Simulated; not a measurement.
Working through a conversion between chain and input file of Tb₆CoTe₂, space group P-62m

Program: the Python package of the program (0.2.0).

Notebook, run cell by cell (the value of a cell's last expression is shown):

```python
from pathlib import Path

import dft as az

structure = (
    az.Lattice.from_parameters(8.36906, 8.36906, 3.95976, alpha=90, beta=90, gamma=120)
    .space_group(189)
    .atom("Tb", (0.0, 0.40162, 0.5))
    .atom("Tb", (0.0, 0.76575, 0.0))
    .atom("Co", (0.0, 0.0, 0.5))
    .atom("Te", (1 / 3, 2 / 3, 0.0))
    .moments(Tb=6, Co=2.5)
)

[site.symbol for site in structure.resolved().sites]
```

    ['Tb', 'Tb', 'Tb', 'Tb', 'Tb', 'Tb', 'Co', 'Te', 'Te']

```python
setup = (
    structure.calculation()
    .functional("LDA")
    .pseudopotentials("paw")
    .kpoints(density=3.4)
    .occupations("fermi_dirac", width=0.1)
    .spin("collinear")
    .scf(tolerance=1e-08)
    .phonons("fd", supercell=2, temperatures=(0, 800, 100))
)
Path("written.yaml").write_text(setup.to_yaml())
back = az.Calculation.from_yaml("written.yaml")
print(back.to_python())
print("same input:", back.to_yaml() == setup.to_yaml())
```

    (
        az.Lattice.from_parameters(8.36906, 8.36906, 3.95976, alpha=90.0, beta=90.0, gamma=120.0)
        .space_group(189)
        .atom("Tb", (0.0, 0.40162, 0.5))
        .atom("Tb", (0.0, 0.76575, 0.0))
        .atom("Co", (0.0, 0.0, 0.5))
        .atom("Te", (0.3333333333333333, 0.6666666666666666, 0.0))
        .moments({"Co": 2.5, "Tb": 6.0})
        .calculation()
        .kpoints(spacing=0.29411764705882354)
        .functional("lda")
        .pseudopotentials(kind="paw")
        .spin("collinear")
        .scf(tolerance=1e-08)
        .occupations(method="fermi_dirac", width=0.1)
        .phonons(method="fd", supercell=(2, 2, 2), temperatures=(0.0, 800.0, 100.0))
    )
    
    same input: True

File `written.yaml` afterwards:
```yaml
crystal:
  lattice:
    a: 8.36906
    b: 8.36906
    c: 3.95976
    alpha: 90.0
    beta: 90.0
    gamma: 120.0
  space_group: 189
  atoms:
    - { symbol: Tb, position: [0.0, 0.40162, 0.5] }
    - { symbol: Tb, position: [0.0, 0.76575, 0.0] }
    - { symbol: Co, position: [0.0, 0.0, 0.5] }
    - { symbol: Te, position: [0.3333333333333333, 0.6666666666666666, 0.0] }
kpoints:
  mp_grid:
    kspacing: 0.29411764705882354
hamiltonian:
  xc: lda
  pseudopotentials:
    kind: paw
magnetization:
  spin_polarized: true
  per_species:
    Co: 2.5
    Tb: 6.0
scf:
  convergence:
    dr2_threshold: 1.0e-08
  occupations:
    method: fermi_dirac
    width: 0.1
phonons:
  method: fd
  supercell: [2, 2, 2]
  temperatures:
    t_min: 0.0
    t_max: 800.0
    t_step: 100.0
```

The input is only written out: it wasn't run, and its settings aren't tested. The structure comes from a database and needn't be a stable phase.

The run behind this (9 atoms in its input) took 0.4 s on one thread of Arm Neoverse V1. The host was shared, and the program was a development build.
